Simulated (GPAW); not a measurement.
The system is CSO.

```
CELL_PARAMETERS angstrom
2.60072 -3.62786 0.00000
2.60072 3.62786 0.00000
-0.93099 0.00000 4.14162
ATOMIC_POSITIONS crystal
S 0.31168 0.31168 0.99850
O 0.78374 0.78374 0.43643
C 0.58039 0.58039 0.24835
```

The cell comes from a database or a generator and needn't be the stable form of this composition.

Base run:

- Program: GPAW 26.7.0
- Functional: r2SCAN
- Potentials or basis: GPAW PAW data sets (gpaw-data 1.2.1)
- Cutoff: 800 eV
- Basis: pw
- k mesh: 4 × 4 × 4
- Occupations: fermi-dirac, width 0.05 eV
- Spin: no spin polarisation

Its results: band gap on the k mesh 5.37 eV, indirect (least direct gap 5.46 eV); pressure -1.6 GPa; largest force 1.473 eV/Å.

**Question.** The run is repeated on the same cell with these changes: functional from r2SCAN to LDA; potentials or basis from GPAW PAW data sets (gpaw-data 1.2.1) to the program's PAW data sets (release 1.2.1) made for this functional. What comes out?

**Answer.** Band gap on the k mesh 4.84 eV, indirect (least direct gap 4.93 eV); pressure -2.1 GPa; largest force 1.219 eV/Å.

Caveats: the PAW data sets were made with another functional, which shifts forces and pressure a little (some runs); forces of over 1 eV/Å show positions far from the minimum, so gaps and moduli don't describe the material at rest (some runs).

Not every run made on this cell is shown here.

Wall time of the runs with 3 atoms in the input: LDA band structure, 80 s on one thread of Arm Neoverse V2; r2SCAN band structure, 2.5 min on one thread of Intel Xeon 6975P-C (Granite Rapids). Each time covers all that its run computed. The hosts were shared with other jobs, which can slow a run.
